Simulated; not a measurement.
## KTlO2 (R-3m), elastic constants by finite strains: input and output

Computed with PBEsol, all-electron LAPW, scalar-relativistic; not a measurement.

Cell and atoms were relaxed beforehand by PAW with this functional.

The structure is one entry of a database and needn't be the stable phase.

Command:

```sh
dft run input.yaml --threads 2 --pin off --max-ram 5120MiB --backend cpu --events-out ev --progress --plain --runs-dir out
```

Input:

```yaml
crystal:
  lattice:
    - [1.72303280986, 0.99479345659, 6.05761771305]
    - [-1.72303280986, 0.99479345659, 6.05761771305]
    - [0.0, -1.98958691319, 6.05761771305]
  atoms:
    - { symbol: K, position: [0.5, 0.5, 0.5] }
    - { symbol: Tl, position: [0.0, 0.0, 0.0] }
    - { symbol: O, position: [0.732528888473, 0.732528888473, 0.732528888473] }
    - { symbol: O, position: [0.267471111527, 0.267471111527, 0.267471111527] }
kpoints:
  mp_grid: { grid: [8, 8, 8] }
scf:
  occupations: { method: fixed }
hamiltonian:
  xc: pbesol
  pseudopotentials: { kind: all_electron, lapw: { basis_error: 0.001 } }
elastic:
  mode: relaxed_ion
  stencil: two_point
  amplitude: 0.005
```

The program printed:

```
Warning: RAYON_NUM_THREADS=2 ignored (pool sized by the plan → 2); use --threads N
LAPW: plane waves up to 9.465 Å⁻¹, error target 1.0e-3 eV per atom; small_component_spin mean_spin; O in spheres of 0.992 Å, 8 of its electrons in bands, Dirac shells []; K in spheres of 1.260 Å, 17 of its electrons in bands, ...
Engine: dft, x86_64-unknown-linux-gnu
Pseudopotentials: kind: all_electron
Pseudopotential: K, LAPW, valence charge 17, lapw/all_electron/scalar/gaussian/K, Koelling and Harmon's equation, gaussian nucleus
Pseudopotential: Tl, LAPW, valence charge 45, lapw/all_electron/scalar/gaussian/Tl, Koelling and Harmon's equation, gaussian nucleus
Pseudopotential: O, LAPW, valence charge 8, lapw/all_electron/scalar/gaussian/O, Koelling and Harmon's equation, gaussian nucleus
Functional definition: PBEsol
  exchange = pbesol_x
  correlation = pbesol_c
davidson cushion auto → on  (no smearing: the cushion is to keep the highest requested band from converging to the state above it; pin scf.eigensolver.cushion to override)
Crystal: 4 atoms, lattice volume = 62.299 Å³
Basis set: ecut = 341.2866751005586 eV, 877 PW (Γ), FFT grids on a1−a3, a2−a3, a3, exchange–correlation at level 2
[... 196 lines left out ...]
  moduli (Voigt/Reuss/Hill, GPa): K = 82.28/80.82/81.55   G = 34.15/32.74/33.44   E = 88.27   ν = 0.320
  mechanically stable: yes (min eigenvalue of sym C = 27.45 GPa)
  where every solve meets its electron count the energy-path curvature estimates C_jj along a normal strain and C_jj − ¼(σ⁰_aa + σ⁰_bb) along a shear (ab), closely only under elastic.basis: deformed
  strain η (Voigt 11):  stress-route row diagonal C_11 = 137.66 GPa, energy-path curvature d²(F+E_count)/dδ²/Ω₀ = 137.66 GPa
         δ    σ_11 (GPa)             F (eV)   n_scf  n_hpsi   n_pw
    -5.000e-3      -0.7297     -571073.5317887       3   79725    903   relax 5 steps, max|allowed force component| 5.14e-6 eV/Å
     5.000e-3       0.6469     -571073.5319053       3   79957    903   relax 3 steps, max|allowed force component| 3.07e-5 eV/Å
  strain η (Voigt 33):  stress-route row diagonal C_33 = 126.19 GPa, energy-path curvature d²(F+E_count)/dδ²/Ω₀ = 126.19 GPa
         δ    σ_33 (GPa)             F (eV)   n_scf  n_hpsi   n_pw
    -5.000e-3      -0.6364     -571073.5318993       3   34535    903   relax 3 steps, max|allowed force component| 1.51e-7 eV/Å
     5.000e-3       0.6255     -571073.5319062       3   34663    903   relax 3 steps, max|allowed force component| 2.26e-7 eV/Å
  strain η (Voigt 23):  stress-route row diagonal C_44 = 31.72 GPa, energy-path curvature d²(F+E_count)/dδ²/Ω₀ = 31.73 GPa
         δ    σ_23 (GPa)             F (eV)   n_scf  n_hpsi   n_pw
    -5.000e-3      -0.1581     -571073.5323622       3   79854    903   relax 3 steps, max|allowed force component| 6.06e-6 eV/Å
     5.000e-3       0.1591     -571073.5323616       3   79857    903   relax 3 steps, max|allowed force component| 2.38e-6 eV/Å
```

The calculation finished and met its thresholds.

**Elastic moduli**

Elastic constants of a crystal by Kohn-Sham DFT: slopes of the stress over finite engineering strains of the given cell, Voigt indices, Cartesian axes as in the input; Hill averages of a grain aggregate, Debye temperature from the mean sound speed over directions.

- Bulk modulus: 81.55 GPa
- Shear modulus: 33.44 GPa
- Young modulus: 88.27 GPa
- Poisson ratio: 0.3196
- Bulk over shear modulus: 2.438
- Elastic anisotropy index: 0.2345
- Least young modulus: 75.14 GPa
- Largest young modulus: 106.6 GPa
- Longitudinal sound speed: 4145 m/s
- Transverse sound speed: 2134 m/s
- Elastic debye temperature: 283.9 K
- Linear compressibility (x, y, z): 3.497, 3.497, 5.379 1/TPa

### Elastic constants

| Item | Value |
| --- | --- |
| Pressure at rest | 0.016 GPa |
| Least elastic eigenvalue | 27.45 GPa |
| Elastically stable | yes |

```tsv
index	elastic (GPa)
11	137.7
12	77.67
13	45.93
14	-3.29
33	126.2
44	31.72
```

Strained cells:

Stress of each strained cell less that at rest, tension positive.

```csv
strain component,strain,stress xx (GPa),stress yy (GPa),stress zz (GPa),stress yz (GPa),stress xz (GPa),stress xy (GPa),relaxation steps
xx,-0.005,-0.7054,-0.39,-0.2343,0.013,0,0,5
xx,0.005,0.6711,0.3868,0.2248,-0.0199,0,0,3
zz,-0.005,-0.2355,-0.2355,-0.6364,0,0,0,3
zz,0.005,0.2238,0.2238,0.6255,0,0,0,3
yz,-0.005,0.0146,-0.0172,-0.0031,-0.1581,0,0,3
yz,0.005,-0.0184,0.0158,-0.0031,0.1591,0,0,3
```

Limits of these numbers: no spin-orbit coupling on heavy atoms.

Time and hardware: 12 min on 2 threads of Intel(R) Xeon(R) 6975P-C (Granite Rapids), on a shared host, peak memory 1.6 GiB.
